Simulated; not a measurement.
NiHg: levels along high-symmetry lines

```yaml
crystal:
  lattice:
    - [3.10170, 0.00000, 0.00000]
    - [0.00000, 3.10170, 0.00000]
    - [0.00000, 0.00000, 3.25815]
  atoms:
    - { symbol: Ni, position: [0.50000, 0.50000, 0.50000] }
    - { symbol: Hg, position: [0.00000, 0.00000, 0.00000] }
```

Atom numbers follow the list: Ni1, Hg2.

The cell is the one relaxed in the Materials Project (mp-1057320), not relaxed further here; entries there can be hypothetical.

Spin polarisation is left out, and whether a magnetic state lies lower isn't shown here.

Spin–orbit coupling is left out, though it moves levels of the heavy atoms by tenths of an eV or more.

Theory: DFT, PBE, all-electron LAPW, scalar-relativistic.

Numerical set-up: a Γ-centred 11×11×10 k mesh, Fermi–Dirac smearing of 0.05 eV, basis error target 0.25 meV/atom, no spin polarisation.

Points in fractions of the reciprocal vectors of this cell: Γ (0, 0, 0), X (0, 0.5, 0), M (0.5, 0.5, 0), Z (0, 0, 0.5), R (0, 0.5, 0.5), A (0.5, 0.5, 0.5). The path joins them by straight lines in the order Γ–X–M–Γ–Z–R–A–Z–X; legs that retrace an earlier one aren't tabulated. Energies are in eV from the Fermi level.

Question: Metal or insulator at this level of theory?

Answer: No gap opens: metallic or semimetallic.

Question: Tabulate bands 27 to 34, counted from the lowest band of the run, along the path.

Answer: 
```json
{"k (1/Å)": "0.00", "point": "Γ", "band 27": "-1.44", "band 28": "-1.32", "band 29": "-0.65", "band 30": "-0.65", "band 31": "-0.64", "band 32": "5.04", "band 33": "6.53", "band 34": "6.53"}
{"k (1/Å)": "0.20", "point": "", "band 27": "-1.44", "band 28": "-1.34", "band 29": "-0.76", "band 30": "-0.72", "band 31": "-0.67", "band 32": "5.21", "band 33": "5.41", "band 34": "6.87"}
{"k (1/Å)": "0.41", "point": "", "band 27": "-1.50", "band 28": "-1.36", "band 29": "-1.00", "band 30": "-0.90", "band 31": "-0.73", "band 32": "2.94", "band 33": "6.41", "band 34": "7.82"}
{"k (1/Å)": "0.61", "point": "", "band 27": "-1.66", "band 28": "-1.57", "band 29": "-1.24", "band 30": "-1.11", "band 31": "-0.80", "band 32": "0.93", "band 33": "7.85", "band 34": "9.23"}
{"k (1/Å)": "0.81", "point": "", "band 27": "-2.74", "band 28": "-1.71", "band 29": "-1.41", "band 30": "-1.25", "band 31": "-0.87", "band 32": "-0.02", "band 33": "9.58", "band 34": "10.94"}
{"k (1/Å)": "1.01", "point": "X", "band 27": "-4.14", "band 28": "-1.76", "band 29": "-1.47", "band 30": "-1.30", "band 31": "-0.89", "band 32": "-0.17", "band 33": "11.02", "band 34": "11.92"}
{"k (1/Å)": "1.22", "point": "", "band 27": "-4.12", "band 28": "-1.68", "band 29": "-1.37", "band 30": "-1.26", "band 31": "-0.87", "band 32": "-0.17", "band 33": "10.06", "band 34": "10.84"}
{"k (1/Å)": "1.42", "point": "", "band 27": "-3.71", "band 28": "-1.47", "band 29": "-1.15", "band 30": "-1.15", "band 31": "-0.81", "band 32": "-0.15", "band 33": "7.39", "band 34": "8.51"}
{"k (1/Å)": "1.62", "point": "", "band 27": "-2.73", "band 28": "-1.23", "band 29": "-1.03", "band 30": "-0.90", "band 31": "-0.74", "band 32": "-0.16", "band 33": "4.92", "band 34": "6.46"}
{"k (1/Å)": "1.82", "point": "", "band 27": "-1.71", "band 28": "-1.04", "band 29": "-0.97", "band 30": "-0.72", "band 31": "-0.68", "band 32": "-0.26", "band 33": "2.96", "band 34": "4.91"}
{"k (1/Å)": "2.03", "point": "M", "band 27": "-1.04", "band 28": "-1.01", "band 29": "-1.01", "band 30": "-0.66", "band 31": "-0.66", "band 32": "-0.48", "band 33": "2.13", "band 34": "4.29"}
{"k (1/Å)": "2.31", "point": "", "band 27": "-1.64", "band 28": "-1.16", "band 29": "-1.05", "band 30": "-0.81", "band 31": "-0.66", "band 32": "0.30", "band 33": "2.90", "band 34": "5.81"}
{"k (1/Å)": "2.60", "point": "", "band 27": "-1.64", "band 28": "-1.29", "band 29": "-1.22", "band 30": "-1.09", "band 31": "-0.67", "band 32": "1.91", "band 33": "3.38", "band 34": "9.52"}
{"k (1/Å)": "2.89", "point": "", "band 27": "-1.42", "band 28": "-1.37", "band 29": "-1.17", "band 30": "-1.14", "band 31": "-0.67", "band 32": "3.83", "band 33": "4.08", "band 34": "7.48"}
{"k (1/Å)": "3.17", "point": "", "band 27": "-1.42", "band 28": "-1.36", "band 29": "-0.87", "band 30": "-0.80", "band 31": "-0.65", "band 32": "5.39", "band 33": "5.65", "band 34": "5.75"}
{"k (1/Å)": "3.46", "point": "Γ", "band 27": "-1.44", "band 28": "-1.32", "band 29": "-0.65", "band 30": "-0.65", "band 31": "-0.64", "band 32": "5.04", "band 33": "6.53", "band 34": "6.53"}
{"k (1/Å)": "3.65", "point": "", "band 27": "-1.47", "band 28": "-1.33", "band 29": "-0.72", "band 30": "-0.72", "band 31": "-0.65", "band 32": "3.89", "band 33": "6.84", "band 34": "6.84"}
{"k (1/Å)": "3.84", "point": "", "band 27": "-1.57", "band 28": "-1.40", "band 29": "-0.91", "band 30": "-0.91", "band 31": "-0.70", "band 32": "1.87", "band 33": "7.71", "band 34": "7.71"}
{"k (1/Å)": "4.04", "point": "", "band 27": "-1.88", "band 28": "-1.68", "band 29": "-1.10", "band 30": "-1.10", "band 31": "-0.76", "band 32": "0.23", "band 33": "9.01", "band 34": "9.01"}
{"k (1/Å)": "4.23", "point": "", "band 27": "-3.26", "band 28": "-1.78", "band 29": "-1.24", "band 30": "-1.24", "band 31": "-0.81", "band 32": "-0.35", "band 33": "10.58", "band 34": "10.58"}
{"k (1/Å)": "4.42", "point": "Z", "band 27": "-4.75", "band 28": "-1.82", "band 29": "-1.29", "band 30": "-1.29", "band 31": "-0.83", "band 32": "-0.44", "band 33": "11.90", "band 34": "11.90"}
{"k (1/Å)": "4.62", "point": "", "band 27": "-4.70", "band 28": "-1.74", "band 29": "-1.26", "band 30": "-1.22", "band 31": "-0.81", "band 32": "-0.43", "band 33": "9.77", "band 34": "10.52"}
{"k (1/Å)": "4.83", "point": "", "band 27": "-3.92", "band 28": "-1.56", "band 29": "-1.18", "band 30": "-1.04", "band 31": "-0.77", "band 32": "-0.39", "band 33": "7.05", "band 34": "8.15"}
{"k (1/Å)": "5.03", "point": "", "band 27": "-2.93", "band 28": "-1.35", "band 29": "-1.11", "band 30": "-0.83", "band 31": "-0.72", "band 32": "-0.37", "band 33": "4.56", "band 34": "6.07"}
{"k (1/Å)": "5.23", "point": "", "band 27": "-1.92", "band 28": "-1.20", "band 29": "-1.18", "band 30": "-0.69", "band 31": "-0.68", "band 32": "-0.41", "band 33": "2.62", "band 34": "4.47"}
{"k (1/Å)": "5.44", "point": "R", "band 27": "-1.36", "band 28": "-1.25", "band 29": "-1.23", "band 30": "-0.67", "band 31": "-0.63", "band 32": "-0.54", "band 33": "1.84", "band 34": "3.82"}
{"k (1/Å)": "5.64", "point": "", "band 27": "-1.67", "band 28": "-1.63", "band 29": "-1.17", "band 30": "-0.54", "band 31": "-0.06", "band 32": "-0.03", "band 33": "1.83", "band 34": "3.84"}
{"k (1/Å)": "5.84", "point": "", "band 27": "-2.01", "band 28": "-2.01", "band 29": "-1.00", "band 30": "-0.54", "band 31": "1.02", "band 32": "1.09", "band 33": "1.81", "band 34": "3.91"}
{"k (1/Å)": "6.04", "point": "", "band 27": "-2.27", "band 28": "-2.25", "band 29": "-0.77", "band 30": "-0.53", "band 31": "1.84", "band 32": "2.36", "band 33": "2.45", "band 34": "4.12"}
{"k (1/Å)": "6.25", "point": "", "band 27": "-2.41", "band 28": "-2.38", "band 29": "-0.59", "band 30": "-0.50", "band 31": "2.00", "band 32": "3.85", "band 33": "3.99", "band 34": "4.55"}
{"k (1/Å)": "6.45", "point": "A", "band 27": "-2.42", "band 28": "-2.42", "band 29": "-0.55", "band 30": "-0.46", "band 31": "2.17", "band 32": "4.93", "band 33": "4.93", "band 34": "4.97"}
{"k (1/Å)": "6.73", "point": "", "band 27": "-2.39", "band 28": "-2.16", "band 29": "-0.59", "band 30": "-0.58", "band 31": "1.64", "band 32": "2.96", "band 33": "4.51", "band 34": "5.37"}
{"k (1/Å)": "7.02", "point": "", "band 27": "-2.43", "band 28": "-1.72", "band 29": "-0.90", "band 30": "-0.71", "band 31": "0.55", "band 32": "0.91", "band 33": "5.32", "band 34": "6.47"}
{"k (1/Å)": "7.31", "point": "", "band 27": "-3.21", "band 28": "-1.44", "band 29": "-1.32", "band 30": "-0.79", "band 31": "-0.39", "band 32": "-0.11", "band 33": "7.00", "band 34": "8.22"}
{"k (1/Å)": "7.59", "point": "", "band 27": "-4.41", "band 28": "-1.67", "band 29": "-1.32", "band 30": "-1.05", "band 31": "-0.80", "band 32": "-0.40", "band 33": "9.40", "band 34": "10.55"}
{"k (1/Å)": "7.88", "point": "Z", "band 27": "-4.75", "band 28": "-1.82", "band 29": "-1.29", "band 30": "-1.29", "band 31": "-0.83", "band 32": "-0.44", "band 33": "11.90", "band 34": "11.90"}
{"k (1/Å)": "8.16", "point": "", "band 27": "-3.14", "band 28": "-1.71", "band 29": "-1.22", "band 30": "-1.19", "band 31": "-0.79", "band 32": "-0.29", "band 33": "8.66", "band 34": "10.77"}
{"k (1/Å)": "8.44", "point": "", "band 27": "-1.86", "band 28": "-1.50", "band 29": "-1.22", "band 30": "-1.07", "band 31": "-0.68", "band 32": "1.03", "band 33": "4.90", "band 34": "9.88"}
{"k (1/Å)": "8.72", "point": "", "band 27": "-1.72", "band 28": "-1.45", "band 29": "-1.29", "band 30": "-1.08", "band 31": "-0.69", "band 32": "1.62", "band 33": "4.12", "band 34": "9.99"}
{"k (1/Å)": "9.00", "point": "", "band 27": "-2.67", "band 28": "-1.66", "band 29": "-1.37", "band 30": "-1.20", "band 31": "-0.84", "band 32": "0.03", "band 33": "7.75", "band 34": "11.09"}
{"k (1/Å)": "9.28", "point": "X", "band 27": "-4.14", "band 28": "-1.76", "band 29": "-1.47", "band 30": "-1.30", "band 31": "-0.89", "band 32": "-0.17", "band 33": "11.02", "band 34": "11.92"}
```

Timing: the run behind this (2 atoms in its input) took 65 s (wall time) on one thread of Arm Neoverse V1. Launch command: `dft run input.yaml --threads 1 --pin off --max-ram 2048MiB --backend cpu --events-out ev --progress --plain --runs-dir out`. The host was shared, and the program was a development build.
